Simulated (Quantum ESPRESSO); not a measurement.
Runs of Quantum ESPRESSO 7.5 on HfPbO3. The structure is cubic, space group Pm-3m (No. 221). Conventional cell: a = 4.155 Å, b = 4.155 Å, c = 4.155 Å, α = 90.00°, β = 90.00°, γ = 90.00°. Pb (site symmetry m-3m) has 12 O at 2.94 Å as nearest neighbours. Hf (site symmetry m-3m) is surrounded by 6 O at 2.08 Å. O (site symmetry 4/mmm) has 2 Hf at 2.08 Å as nearest neighbours. The cell comes from a database or a generator and needn't be the stable form of this composition.

| level | U | mixing beta | gap on the mesh (eV) | pressure (GPa) |
| --- | --- | --- | --- | --- |
| PBEsol+U | Hf d U = 4 eV | 0.3 | 2.56 | -2.5 |
| PBEsol+U | Hf d U = 3 eV | 0.3 | (a) | (c) |
| PBEsol+U | Hf d U = 5 eV | 0.3 | 2.54 | -1.8 |
| PBEsol+U | Hf d U = 1 eV | 0.3 | 2.60 | (b) |
| PBEsol | - | 0.5 | 2.62 | -5.3 |
| PBEsol+U | Hf d U = 6 eV | 0.3 | 2.53 | -1.0 |
| PBEsol+U | Hf d U = 2 eV | 0.3 | 2.59 | -4.0 |
| PBEsol+U | Hf d U = 8 eV | 0.3 | 2.50 | 0.8 |

Alike in all rows: task single point; potentials or basis GBRV 1.5 PBEsol; no spin polarisation; cell as given; k mesh 7 × 7 × 7; cutoff (eV) 612; smearing fermi-dirac 0.05 eV.

Task: Fill in the values left out.

Result: (a) 2.57; (b) -4.7; (c) -3.3.

Caveats: spin-orbit coupling is left out, which as a rule narrows the gap of such compounds by several tenths of an eV; an odd mesh through Γ misses points on the zone boundary, where band edges often lie.

A k mesh can miss the band edges, and the runs leave out spin-orbit coupling on Hf, Pb.

Wall-clock times with 5 atoms in the input: PBEsol single point, 28 s; PBEsol+U single point (7 runs), 34 to 42 s each. They ran on 2 MPI ranks of AMD EPYC 7R43 (Zen 3). Each time covers all that its run computed. The hosts were shared with other jobs.
